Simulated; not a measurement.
YbNi₂P₂: reading a single point

```
Yb P Ni
1.0
    -3.84485    3.84485    9.35309
     1.92242   -1.92242    4.67654
     1.92242    1.92242   -4.67654
Yb P Ni
2 4 4
Direct
  0.00000 0.00000 0.00000
  0.50000 0.00000 0.00000
  0.18750 0.37500 0.00000
  0.68750 0.37500 0.00000
  0.31250 0.62500 0.00000
  0.81250 0.62500 0.00000
  0.37500 0.25000 0.50000
  0.87500 0.25000 0.50000
  0.12500 0.75000 0.50000
  0.62500 0.75000 0.50000
```

Method: PBE, with U_eff = 1.49 eV on Ni d, U_eff = 3.56 eV on Yb f (atomic projectors), collinear spin; PAW, plane waves to 420 eV, 4×8×8 Γ-centred mesh, fermi-dirac occupations (width 0.0463 eV), atoms fixed.

The state carries no moments; the state need not be the lowest.

(1) How is the charge shared?

(2) Which atom feels the largest force, and which way?

(3) What does the stress say?

(4) Is there a gap?

Origin: a database entry at a rescaled volume. Caveats: the input typed no starting moments.

Results:

(1) Bader charges in e: Yb +1.35, Ni -0.05, P -0.63. In the mean Yb gives up most and P takes most.

(2) The largest is on P4 (and as large on other atoms): 0.45 eV/Å, components (0.00, 0.00, 0.45). It makes 121° with the line to a nearest neighbour, Ni7 at 2.25 Å.

(3) The pressure is 3.4 GPa (compression positive), so with the atoms held at these fractions the cell would first expand. The principal stresses 2.3, 3.9, 3.9 GPa differ, so its shape would change too.

(4) It is a metal, with about 4.2 states/eV a cell as the mean within 0.25 eV of the Fermi level, mostly Ni d (41 %), P p (24 %) and Yb d (13 %).

Cost: the run behind this (10 atoms in its input) took 4.5 min (wall time) on 2 threads of Arm Neoverse V2, with a peak memory of 2.7 GiB. Command: `dft run input.yaml --threads 2 --pin off --max-ram 5120MiB --backend cpu --events-out ev --progress --plain --runs-dir out`. The host was shared, and the program was a development build.
